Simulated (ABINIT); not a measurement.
# CaP2Ru2 (I4/mmm) in ABINIT: further runs, part 2 of 2

ABINIT 10.8.3 (patched build). The steps go on from the part before.

### 3 Single point, PBEsol

The input, run.abi:

```
# Pseudopotentials
pp_dirpath "./"
pseudos "Ru.upf, Ca.upf, P.upf"

# Structure
acell 5.7293535724 5.7293535724 5.7293535724 Angstrom
rprim
    -0.3531458933     0.3531458933     0.8663578683
     0.3531458933    -0.3531458933     0.8663578683
     0.3531458933     0.3531458933    -0.8663578683
ntypat 3
znucl 44 20 15
natom 5
typat 1 1 2 3 3
xred
     0.2500000000     0.7500000000     0.5000000000
     0.7500000000     0.2500000000     0.5000000000
     0.0000000000     0.0000000000     0.0000000000
     0.3642886000     0.3642886000     0.0000000000
     0.6357114000     0.6357114000     0.0000000000

# Plane-wave basis
ecut 38.0

# k points
kptopt 1
ngkpt 7 7 7
nshiftk 1
shiftk 0.0 0.0 0.0

# Exchange and correlation
ixc -116133

# Bands and occupations
nband 32
occopt 3
tsmear 0.05 eV

# SCF cycle
nstep 100
tolvrs 1.0e-10

# Output
iomode 3
prtwf 0
prtden 0
prteig 0
prtebands 0
enunit 2
```

Potentials or basis: PseudoDojo NC SR PBEsol v0.4.1 standard.

The run is started by

```sh
> abinit run.abi > log 2>&1
```

run.abo:

```text
.Version 10.8.3 of ABINIT
 Symmetries : space group I4/m m m (#139); Bravais tI (body-center tetrag.)
================================================================================
 Values of the parameters that define the memory need of the present run
     intxc =       0    ionmov =       0      iscf =       7    lmnmax =       6
     lnmax =       6     mgfft =      64  mpssoang =       3    mqgrid =    3001
     natom =       5  nloc_mem =       1    nspden =       1   nspinor =       1
    nsppol =       1      nsym =      16    n1xccc =    2501    ntypat =       3
    occopt =       3   xclevel =       2
       mpw =        6166          nfft =      262144          nkpt =          40
================================================================================
================================================================================

--------------------------------------------------------------------------------
------------- Echo of variables that govern the present computation ------------
--------------------------------------------------------------------------------
 -outvars: echo values of preprocessed input variables --------
            acell      1.0826909130E+01  1.0826909130E+01  1.0826909130E+01 Bohr
              amu      1.01070000E+02  4.00780000E+01  3.09737620E+01
             ecut      3.80000000E+01 Hartree
           enunit           2
              ixc     -116133
         kptrlatt        7    0    0      0    7    0      0    0    7
          kptrlen      5.35286990E+01
            natom           5
            nband          32
            ngfft          64      64      64
             nkpt          40
            nstep         100
             nsym          16
           ntypat           3
           occopt           3
           prtden           0
        prtebands           0
           prteig           0
            prtwf           0
            rprim     -3.5314589330E-01  3.5314589330E-01  8.6635786830E-01
                       3.5314589330E-01 -3.5314589330E-01  8.6635786830E-01
                       3.5314589330E-01  3.5314589330E-01 -8.6635786830E-01
          spgroup         139
           tolvrs      1.00000000E-10
[... 186 lines left out ...]
   2.00000    2.00000    2.00000    2.00000    2.00000    2.00000    2.00000    2.00000
   2.00000    2.00000    2.00000    2.00000    2.00000    2.00000    2.00000    2.00000
   1.99955    1.99955    0.00000    0.00000    0.00000    0.00000    0.00000    0.00000
 prteigrs : prtvol=0 or 1, do not print more k-points.

 Fermi (or HOMO) energy (eV) =  11.26750   Average Vxc (eV)= -11.89820
 Eigenvalues (   eV  ) for nkpt=  40  k points:
 kpt#   1, nband= 32, wtk=  0.00292, kpt=  0.0000  0.0000  0.0000 (reduced coord)
 -61.38509  -61.32746  -31.68905  -31.68905  -31.39626  -31.39626  -31.33048  -31.25492
 -29.31804  -10.44711  -10.44711  -10.42985   -1.78409    0.28701    4.29152    5.76402
   5.76402    6.51917    6.90371    7.79653    7.79653    9.92116   10.00290   10.58804
  10.84718   10.84718   12.11649   12.33395   13.65997   13.65997   13.96265   15.26385
 prteigrs : prtvol=0 or 1, do not print more k-points.

--- !EnergyTerms
iteration_state     : {dtset: 1, }
comment             : Components of total free energy in Hartree
kinetic             :  8.41543264554984E+01
hartree             :  6.25756789370427E+01
xc                  : -4.55519450734534E+01
Ewald energy        : -1.72185149368443E+02
psp_core            :  6.40617413054200E+00
local_psp           : -2.10505325530613E+02
non_local_psp       :  2.03944423702024E+01
internal            : -2.54711798079223E+02
'-kT*entropy'       : -4.64651572163139E-04
total_energy        : -2.54712262730796E+02
total_energy_eV     : -6.93107376275547E+03
band_energy         : -2.05419223041849E+01
...

 Cartesian components of stress tensor (hartree/bohr^3)
  sigma(1 1)=  9.63067818E-05  sigma(3 2)=  0.00000000E+00
  sigma(2 2)=  9.63067818E-05  sigma(3 1)=  0.00000000E+00
  sigma(3 3)=  1.13390501E-04  sigma(2 1)=  0.00000000E+00

-Cartesian components of stress tensor (GPa)         [Pressure= -3.0010E+00 GPa]
- sigma(1 1)=  2.83344335E+00  sigma(3 2)=  0.00000000E+00
- sigma(2 2)=  2.83344335E+00  sigma(3 1)=  0.00000000E+00
- sigma(3 3)=  3.33606373E+00  sigma(2 1)=  0.00000000E+00

== END DATASET(S) ==============================================================
================================================================================

 -outvars: echo values of variables after computation  --------
            acell      1.0826909130E+01  1.0826909130E+01  1.0826909130E+01 Bohr
           etotal     -2.5471226273E+02
            fcart     -1.0728641238E-30  1.6092976471E-29  3.3640203097E-30
                       1.6092986705E-30 -3.6106037909E-29 -1.1437669053E-29
                      -4.5390347894E-31  6.3959263688E-30 -1.6820101549E-31
                       2.3973415243E-19 -6.2762758555E-19  4.0450789993E-03
                      -2.3973415243E-19  6.2762758557E-19 -4.0450789993E-03
            rprim     -3.5314589330E-01  3.5314589330E-01  8.6635786830E-01
                       3.5314589330E-01 -3.5314589330E-01  8.6635786830E-01
                       3.5314589330E-01  3.5314589330E-01 -8.6635786830E-01
           strten      9.6306781826E-05  9.6306781826E-05  1.1339050148E-04
                       0.0000000000E+00  0.0000000000E+00  0.0000000000E+00
           xangst      2.0232976854E+00 -1.2787166636E-16  2.4818352739E+00
                      -1.0370721706E-17  2.0232976854E+00  2.4818352739E+00
                       0.0000000000E+00  0.0000000000E+00  0.0000000000E+00
                      -3.7229041080E-17  5.9626860635E-17  3.6164171894E+00
                       7.3156263681E-17 -3.4070359740E-17  6.3109239061E+00
             xred      2.5000000000E-01  7.5000000000E-01  5.0000000000E-01
                       7.5000000000E-01  2.5000000000E-01  5.0000000000E-01
                       0.0000000000E+00  0.0000000000E+00  0.0000000000E+00
                       3.6428860000E-01  3.6428860000E-01  5.5349787917E-18
                       6.3571140000E-01  6.3571140000E-01  9.6589602766E-18
 Calculation completed.
```

Run time: 12 min. Hardware: 1 thread of Arm Neoverse V1, shared host; peak memory 0.26 GiB.

Results:

```yaml
Free_energy: -6931.0738 eV
Pressure: -3.0 GPa
Largest_force: 0.208 eV/Å
Band_gap_on_the_k_mesh: none (metal or under the smearing width)
Valence_electrons_inside_the_program's_atomic_spheres: Ru 13.01; Ca 7.61; P 2.84
```

Forces on the atoms (eV/Å):
```
Ru   0.000  0.000  0.000
Ru   0.000  0.000  0.000
Ca   0.000  0.000  0.000
P    0.000  0.000  0.208
P    0.000  0.000 -0.208
```
